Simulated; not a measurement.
Theory: DFT PBE, scalar-relativistic, plane waves, PAW. All cells share a 420 eV cutoff and Γ-centred k meshes spaced at most 0.3 Å⁻¹ (0.19 for metals, 2π included).

All energies are static (0 K, no zero-point motion). The comparison covers the computed candidates alone. For metals, differences of a few meV/atom aren't resolved. Magnetic atoms first started from parallel or listed moments, and other orders weren't tried. The functional can misorder magnetic and non-magnetic phases.

5 distinct structures were compared, and 4 of them are shown here.

**Question.** Order these relaxed structures of FeNi3 by energy, lowest first, with the energy over the lowest of them.
A.

Space group Pmmn:1 (No. 59). a = 4.061 Å, b = 5.023 Å, c = 4.355 Å, α = 90.00°, β = 90.00°, γ = 90.00°
| atom | site | symmetry | x | y | z |
| --- | --- | --- | --- | --- | --- |
| Fe | 2b | mm2 | 0.5000 | 0.0000 | 0.1664 |
| Ni | 2a | mm2 | 0.0000 | 0.0000 | 0.8300 |
| Ni | 4e | m.. | 0.5000 | 0.2481 | 0.6674 |

B.

Space group Fm-3m (No. 225). a = 5.641 Å, b = 5.641 Å, c = 5.641 Å, α = 90.00°, β = 90.00°, γ = 90.00°
```
atom  site  symmetry       x       y       z
  Fe    4a      m-3m  0.0000  0.0000  0.0000
  Ni    4b      m-3m  0.5000  0.0000  0.0000
  Ni    8c      -43m  0.2500  0.7500  0.7500
```

C.

Space group Pm-3m (No. 221). a = 3.544 Å, b = 3.544 Å, c = 3.544 Å, α = 90.00°, β = 90.00°, γ = 90.00°
| atom | site | symmetry | x | y | z |
| --- | --- | --- | --- | --- | --- |
| Fe | 1a | m-3m | 0.0000 | 0.0000 | 0.0000 |
| Ni | 3c | 4/mm.m | 0.0000 | 0.5000 | 0.5000 |

D.

Space group Pm-3n (No. 223). a = 4.496 Å, b = 4.496 Å, c = 4.496 Å, α = 90.00°, β = 90.00°, γ = 90.00°
| atom | site | symmetry | x | y | z |
| --- | --- | --- | --- | --- | --- |
| Fe | 2a | m-3. | 0.0000 | 0.0000 | 0.0000 |
| Ni | 6c | -4m.2 | 0.0000 | 0.5000 | 0.2500 |

**Answer.** C (0 meV/atom), A (19 meV/atom), B (114 meV/atom), D (146 meV/atom).

Run times: 9 of the runs behind this (PBE cell relaxation) needed 12 s to 11 min of wall time each (median 84 s), on 1 to 4 threads of various Arm Neoverse and Intel Xeon processors. Launch command of the longest: `dft run input.yaml --threads 1 --pin off --max-ram 2560MiB --backend cpu --events-out ev --progress --plain --runs-dir out`. The hosts were shared, so the times are rough. The program was a development build.
